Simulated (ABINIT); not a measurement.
LuAs:

```
Lu As
1.0
     0.00000    2.83819    2.83819
     2.83819    0.00000    2.83819
     2.83819    2.83819    0.00000
Lu As
1 1
Direct
  0.50000 0.50000 0.50000
  0.00000 0.00000 0.00000
```

The cell is a database's computed one.

```yaml
Program: ABINIT 10.8.3 (patched build)
Task: relaxation of cell and atoms
Functional: PBEsol
Potentials_or_basis: PseudoDojo NC SR PBEsol v0.4.1 standard
Cutoff: 1361 eV
k_mesh: 6 × 6 × 6
Occupations: fermi-dirac, width 0.05 eV
Spin: no spin polarisation
```

At the start: pressure -2.8 GPa; volume 22.86 Å³/atom.

Where does the relaxation end?

Over 4 steps the energy falls by 7.2 meV/atom and the volume is 22.06 Å³/atom (-3.5 %); space group Fm-3m (No. 225, to 0.05 Å).

Step by step:
```tsv
step	energy change (eV)	largest force (eV/Å)	pressure (GPa)	volume (Å³)
1	0.0000	0.0000	-2.79	45.73
2	-0.0060	0.0000	-2.16	45.34
3	-0.0144	0.0000	0.07	44.08
4	-0.0144	0.0000	0.00	44.11
```

Final structure:
```cif
data_structure
_symmetry_space_group_name_H-M 'P 1'
_symmetry_Int_Tables_number 1
_cell_length_a 3.9661
_cell_length_b 3.9661
_cell_length_c 3.9661
_cell_angle_alpha 60.000
_cell_angle_beta 60.000
_cell_angle_gamma 60.000
_cell_volume 44.11
loop_
_atom_site_label
_atom_site_type_symbol
_atom_site_fract_x
_atom_site_fract_y
_atom_site_fract_z
_atom_site_occupancy
Lu1 Lu 0.50000 0.50000 0.50000 1
As1 As 0.00000 0.00000 0.00000 1
```

Cost: the PBEsol cell relaxation behind this (2 atoms in its input) took 2 min of wall time on 4 MPI ranks of Intel Xeon 6975P-C (Granite Rapids). Command: `mpirun --bind-to none -np 4 abinit run.abi > log 2>&1`. The host was shared with other jobs.
